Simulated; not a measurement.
A (010) slab of ZrSi$_{2}$ (Cmcm (No. 63)), 9 planes, outer planes Zr (top) and Zr (bottom), with 10 atoms (Zr4Si6) in a surface cell of A = 13.436 Å², as cut from the bulk:

```xyz
10
Lattice="3.6568 0.0000 0.0000 0.0000 3.6743 0.0000 0.0000 0.0000 25.3335" Properties=species:S:1:pos:R:3 pbc="T T T"
Zr    2.7426    1.8371    7.5000
Si    0.9142    0.0000    8.2393
Si    2.7426    0.0000    9.8113
Zr    0.9142    1.8371   10.5506
Si    0.9142    0.0000   12.6634
Si    2.7426    1.8371   12.6702
Zr    2.7426    0.0000   14.7829
Si    0.9142    1.8371   15.5223
Si    2.7426    1.8371   17.0942
Zr    0.9142    0.0000   17.8335
```

The calculation used DFT PBEsol, scalar-relativistic, plane waves, PAW. Plane waves to 420 eV, a k mesh through Γ of 10×10×1 on the computed 10-atom cell and Gaussian smearing (0.10 eV); no spin polarisation. The cell repeats along c with a dipole correction in the vacuum.

The relaxed slab holds 3 formula units of ZrSi₂ and 1 further Zr. Against those formula units in the bulk and the further Zr in its standard state it lies 1.991 eV higher. The formation energy of ZrSi₂ from the standard states is -2.284 eV a formula unit (uncorrected, no zero-point or thermal terms).

Problem. Over what range can the chemical potential of Zr vary, and what is the surface energy at both ends?

Solution. In contact with the bulk, μ(Zr) + 2μ(Si) is fixed. With Δμ counted from the standard states, Δμ(Zr) ≤ 0 keeps elemental Zr from forming, and Δμ(Si) ≤ 0 requires Δμ(Zr) ≥ ΔH = -2.284 eV. Other compounds of Zr and Si can narrow this range. Then γ, the mean of both faces, = [1.991 eV − 1.00·Δμ(Zr)]/(2A). At the Zr-rich end (Δμ = 0): 1.991/(2 × 13.436) × 16.02 = 1.19 J/m². At the Zr-poor end: (1.991 + 2.284)/(2 × 13.436) × 16.02 = 2.55 J/m².

Problem. How does its energy depend on growth conditions?

Solution. It carries an excess of Zr, so its energy falls by 0.60 J/m² for each eV that μ(Zr) rises: Zr-rich conditions lower it; whether it appears depends on the other terminations.

Timing: 6 of the runs behind this (inputs of 2 to 10 atoms) took 0.85 s to 14 min of wall time each (median 1.9 min), on 1 to 4 threads of Intel Xeon at 2.5 GHz (Skylake/Cascade Lake), where recorded. For example: PBEsol single point (2 runs, 6 to 10 atoms), 68 s to 2.6 min each on one thread; PBEsol cell relaxation (6 atoms), 9 min on one thread; PBEsol relaxation (10 atoms), 14 min on one thread. Launch command of the longest: `dft run input.yaml --threads 1 --pin off --max-ram 2560MiB --backend cpu --events-out ev --progress --plain --runs-dir out`. This isn't a like-for-like benchmark. Some hosts were shared, and the program was a development build.
